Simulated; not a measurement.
## SrCu$_{4}$As$_{2}$, a database entry at a rescaled volume

```xyz
7
Lattice="2.1095 3.6538 0.0000 -2.1095 3.6538 0.0000 0.0000 -2.4359 7.8473" Properties=species:S:1:pos:R:3 pbc="T T T"
Sr    0.0000    0.0000    0.0000
As    0.0000    0.0000    5.8242
As    0.0000    4.8718    2.0230
Cu    0.0000    0.0000    3.3759
Cu    0.0000    4.8718    4.4714
Cu    0.0000    2.4359    2.4758
Cu    0.0000    2.4359    5.3714
```

Single point with PBE, no spin polarisation. Cutoff 420 eV, PAW datasets, 8×8×8 Γ-centred k mesh, fermi-dirac filling (width 0.0917 eV).

**Question.** Which atom feels the largest force, and which way?

**Answer.** The largest is on As2 (and as large on other atoms): 0.11 eV/Å, components (0.00, 0.00, 0.11). It makes 180° with the line to a nearest neighbour, Cu4 at 2.45 Å, pointing away from it.

**Question.** Is the cell too large or too small?

**Answer.** The pressure is -0.2 GPa (compression positive), so with the atoms held at these fractions the cell is close to zero pressure. The principal stresses -0.7, -0.7, 0.9 GPa differ, so its shape would change too.

**Question.** Describe some of the short contacts.

**Answer.** As–Cu at 2.45 Å: least valence density 0.40 e/Å³ and ELF 0.35 there. Cu–Cu at 2.60 Å: least valence density 0.24 e/Å³ and ELF 0.21 there. Sr–As at 3.17 Å: least valence density 0.13 e/Å³ and ELF 0.11 there. These are pseudo-fields; inside the PAW spheres they differ from the all-electron ones.

**Question.** Is there a gap?

**Answer.** It is a metal, with about 1.2 states/eV a cell as the mean within 0.25 eV of the Fermi level.

**Question.** Give the Bader charges.

**Answer.** Bader charges in e: Sr +1.33, Cu +0.01 to +0.14, As -0.81. In the mean Sr gives up most and As takes most.

Origin: a database entry at a rescaled volume.

The run behind this (7 atoms in its input) needed 3.5 min of wall time on one thread (processor not recorded). The program was a development build.
